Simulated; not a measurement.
**Two states of CoPdO₂**

```
Pd Co O
1.0
     1.43274    0.82719    6.00292
    -2.86549    1.65439   12.00585
     0.00000   -1.65439    6.00292
Pd Co O
2 2 4
Direct
  0.00000 0.00000 0.00000
  0.00000 0.50000 0.00000
  0.50000 0.25000 0.50000
  0.50000 0.75000 0.50000
  0.11215 0.05607 0.11215
  0.11215 0.55607 0.11215
  0.88785 0.44393 0.88785
  0.88785 0.94393 0.88785
```

Level: PBE, with U_eff = 3.11 eV on Co d, U_eff = 2.95 eV on Pd d (all-electron-ortho-atomic projectors); 420 eV; 7×4×7 (shifted by 0, 0.5, 0 steps) mesh; fermi-dirac occupations (width 0.0903 eV); the program, fixed geometry. The cell carries a charge of -1 e on a uniform background.

State A: Pd1 down, Pd2 down (collinear spin). State B: no moments (no spin polarisation).

Task: Compare the two self-consistent states.

Result: State A is lower by 13.1 meV an atom at zero smearing; in free energy at this smearing B lies +9.0 meV an atom from A.

```tsv
state	free energy (meV/atom)	largest moment in a small sphere (μB)	net moment (μB/cell)	gap on mesh (eV)	pressure (GPa)	largest force (eV/Å)
A	0.0	0.32	1.04	metal	n/a	0.78
B	9.0	0.00	0.00	metal	n/a	0.66
```

Origin: a database entry at a rescaled volume. Caveats: another magnetic order, which this cell may not hold, can open a gap; the k mesh is coarse if the cell is a metal; charged cell with a uniform background; odd electron count without spin polarisation, so a magnetic state may lie lower.

Of two timed runs behind this (inputs of 8 atoms), the shorter needed 66 s of wall time and the longer 2.4 min, on one thread (processor not recorded). The program was a development build.
